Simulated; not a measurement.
HfPd:

```
CELL_PARAMETERS angstrom
3.30558 0.00000 0.00000
0.00000 3.30558 0.00000
0.00000 0.00000 3.30558
ATOMIC_POSITIONS crystal
Hf 0.00000 0.00000 0.00000
Pd 0.50000 0.50000 0.50000
```

The cell comes from a database or a generator and needn't be the stable form of this composition.

```yaml
Program: an electronic-structure code
Task: relaxation of cell and atoms
Functional: PBEsol
Dispersion: D4
Potentials_or_basis: built-in PAW
Cutoff: "420 eV (not typed: the program's choice for these potentials)"
k_mesh: 8 × 8 × 8
Occupations: fermi-dirac, width 0.05 eV
Spin: no spin polarisation
```

At the start: volume 18.06 Å³/atom.

Task: Where does the relaxation end?

Result: It ends after 4 steps and the volume is 17.59 Å³/atom (-2.6 %); space group Pm-3m (No. 221, to 0.05 Å).

Step by step:
| step | energy change (eV) | largest force (eV/Å) | volume (Å³) |
| --- | --- | --- | --- |
| 1 | 0.0000 | 0.0000 | 36.12 |
| 2 | -0.0128 | 0.0000 | 35.28 |
| 3 | -0.0130 | 0.0000 | 35.18 |
| 4 | -0.0127 | 0.0000 | 35.18 |

Final structure:
```
Hf Pd
1.0
     3.27662    0.00000    0.00000
     0.00000    3.27662    0.00000
     0.00000    0.00000    3.27662
Hf Pd
1 1
Direct
  0.00000 0.00000 0.00000
  0.50000 0.50000 0.50000
```

Caveat: the plane-wave basis is chosen anew once the cell has moved, so the energies of steps on either side of that aren't comparable; the PAW data sets come from PBE, with cores solved anew for the run's functional, which leaves a small shift of forces and pressure.

Timing: the PBEsol+D4 cell relaxation behind this (2 atoms in its input) took 6.2 s of wall time on 2 threads of Arm Neoverse V1, with a peak memory of 0.34 GiB. Launch command: `dft run input.yaml --threads 2 --pin off --max-ram 5632MiB --backend cpu --events-out ev --progress --plain --runs-dir out`. The host was shared with other jobs. The program was a development build.
